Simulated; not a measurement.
# IrPt under changes of volume

One of the cells (15.111 Å³/atom); the others are scaled copies at fixed shape and fractional positions:

```
Pt Ir
1.0
     1.39242    0.80392    4.49970
    -1.39242    0.80392    4.49970
     0.00000   -1.60783    4.49970
Pt Ir
1 1
Direct
  0.50000 0.50000 0.50000
  0.00000 0.00000 0.00000
```

The cell comes from a database or a generator and needn't be the stable form of this composition.

```yaml
Program: an electronic-structure code
Functional: PBEsol
Potentials_or_basis: all-electron LAPW, scalar-relativistic
Cutoff: 292 eV (chosen from the basis error)
Basis_error_allowed: 0.0005 eV/atom
k_mesh: 11 × 11 × 11
Occupations: fermi-dirac, width 0.05 eV
Spin: no spin polarisation
```

```csv
volume (Å³/atom),energy over the lowest point (meV/atom),pressure (GPa)
14.204,8.00,8.2
14.506,0.00,0.7
14.809,5.31,-6.0
15.111,22.32,-11.8
15.413,?,?
15.715,85.89,-21.3
16.017,130.06,-25.2
```

What does the run at 15.413 Å³/atom give?

Energy over the lowest point 49.60 meV/atom; pressure -16.9 GPa.

Worked out: A Birch-Murnaghan fit of order 3 (a polynomial in V^(-2/3)) to the other rows has its minimum at 14.53 Å³/atom with B0 = V·E''(V) = 336 GPa and B' = 5.2 at fixed shape and positions, which overstates the stiffness. It gives 49.60 meV/atom at 15.413 Å³/atom, against the run's 49.60, and -dE/dV = -17.0 GPa, against -16.9.

Energies are extrapolated to zero smearing.

Time and hardware: 7 timed runs behind this (PBEsol single point; inputs of 2 atoms) took 77 s to 1.7 min of wall time each (median 80 s), on one thread of AMD EPYC 7R43 (Zen 3). Launch command: `dft run input.yaml --threads 1 --pin off --max-ram 3072MiB --backend cpu --events-out ev --progress --plain --runs-dir out`. The hosts were shared with other jobs. The program was a development build.
